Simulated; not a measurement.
Mg2SnO4 (Fd-3m) from a database of computed structures, relaxed with r2SCAN. The symmetry is Fd-3m (No. 227, cubic); conventional cell a = 8.572 Å, 11.25 Å³ an atom. Mg is surrounded by 6 O at 2.08 Å; Sn is surrounded by 4 O at 1.97 Å; O is surrounded by 1 Sn at 1.97 Å and 3 Mg at 2.08 Å.

```cif
data_structure
_symmetry_space_group_name_H-M 'P 1'
_symmetry_Int_Tables_number 1
_cell_length_a 6.0612
_cell_length_b 6.0612
_cell_length_c 6.0612
_cell_angle_alpha 60.000
_cell_angle_beta 60.000
_cell_angle_gamma 60.000
_cell_volume 157.46
loop_
_atom_site_label
_atom_site_type_symbol
_atom_site_fract_x
_atom_site_fract_y
_atom_site_fract_z
_atom_site_occupancy
Mg1 Mg 0.62500 0.62500 0.12500 1
Mg2 Mg 0.62500 0.62500 0.62500 1
Mg3 Mg 0.12500 0.62500 0.62500 1
Mg4 Mg 0.62500 0.12500 0.62500 1
Sn1 Sn 0.25000 0.25000 0.25000 1
Sn2 Sn 0.00000 0.00000 0.00000 1
O1 O 0.38257 0.85228 0.38257 1
O2 O 0.85228 0.38257 0.38257 1
O3 O 0.38257 0.38257 0.38257 1
O4 O 0.86743 0.86743 0.39772 1
O5 O 0.38257 0.38257 0.85228 1
O6 O 0.86743 0.39772 0.86743 1
O7 O 0.39772 0.86743 0.86743 1
O8 O 0.86743 0.86743 0.86743 1
```

The questions ask for values computed with an electronic-structure code on this geometry. No magnetic order and no zero-point or thermal motion.

Task: What gap does PBE give, and where are the band edges?

Result: With PBE the gap is 2.15 eV and direct, at Γ.

Task: Estimate the gap with PBE+SOC on 6×6×6.

Result: PBE+SOC gives a direct gap of 2.15 eV at Γ. The gap differs by 0.00 eV from PBE's.

Task: What does r2SCAN give for the gap (6×6×6 mesh)?

Result: With r2SCAN the gap is 2.73 eV and direct, at Γ. The gap differs by +0.58 eV from PBE's.

Task: What does HSE06 give for the gap (4×4×4 mesh)?

Result: With HSE06 the gap is 3.77 eV and direct, at Γ. The gap differs by +1.62 eV from PBE's.

Task: What does PBE0 give for the gap (4×4×4 mesh)?

Result: The PBE0 gap is direct at Γ: 4.49 eV. The gap differs by +2.34 eV from PBE's.

Task: What are ε∞ and the Born charges with r2SCAN?

Result: The clamped-ion dielectric constant comes out as 3.51 in all directions. Born charges, averaged over directions: Mg +2.19, Sn +3.35, O -1.93 e. The program notes that the ground state's band table doesn't vouch for all the bands that the response reads.

Only the levels marked +SOC include spin-orbit coupling.

The meshes of the hybrids are coarse, so their gaps aren't converged to the digits shown.

Time and hardware: 8 timed runs behind this (inputs of 14 atoms) took 6.5 s to 1.9 min of wall time each (median 14 s), on one NVIDIA H100 GPU, with 2 threads of AMD EPYC 7R13 (Zen 3). Of these: PBE band structure, 6.5 s; PBE relaxation, 8.7 s; r2SCAN single point, 12 s; r2SCAN relaxation, 15 s; HSE06 single point, 66 s; PBE0 single point, 1.9 min. Each time covers all that its run computed. The hosts were shared, so the times are rough. The program was a development build.
